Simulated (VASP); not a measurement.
Runs of VASP 6.6.1 on SmP. The structure is cubic, space group Fm-3m (No. 225). Conventional cell: a = 5.817 Å, b = 5.817 Å, c = 5.817 Å, α = 90.00°, β = 90.00°, γ = 90.00°. Around Sm (site symmetry m-3m) lie 6 P at 2.91 Å. Around P (site symmetry m-3m) lie 6 Sm at 2.91 Å. The cell comes from a database or a generator and needn't be the stable form of this composition.

| task | cell | gap on the mesh (eV) | pressure (GPa) | moment (μB) |
| --- | --- | --- | --- | --- |
| single point | volume scaled by 0.98 | none | -3.0 | 5.15 |
| single point | as given | none | -4.0 | 5.15 |
| single point | volume scaled by 0.9405 | none | -3.3 | (a) |
| electric field gradients | as given | none | -4.0 | 5.15 |

Alike in all rows: level LDA; potentials or basis VASP PAW PBE potentials, release 64 (Sm, P); spin collinear, typed start; k mesh 10 × 10 × 10; cutoff (eV) 520; smearing fermi-dirac 0.05 eV.

Problem. Fill in the values left out.

Solution. (a) 0.06.

Caveats: the magnetic or orbital state may not be the lowest; the PAW data sets were made with another functional, which shifts forces and pressure a little; spin-orbit coupling is left out, which moves the levels of the heavy elements; without U or exact exchange the f levels are misplaced, which can close gaps and shift moments and volumes.

A k mesh can miss the band edges, and the runs leave out spin-orbit coupling on Sm.

A gap of «none» marks a metal or a gap under the smearing width.

Cost: 4 timed runs behind this (inputs of 2 atoms) took 4.2 to 8.3 min of wall time each, on one MPI rank of Intel Xeon Platinum 8259CL (Skylake/Cascade Lake). Launch command: `mpirun -np 1 vasp_std > vasp.out`. The hosts were shared with other jobs, which can slow a run.
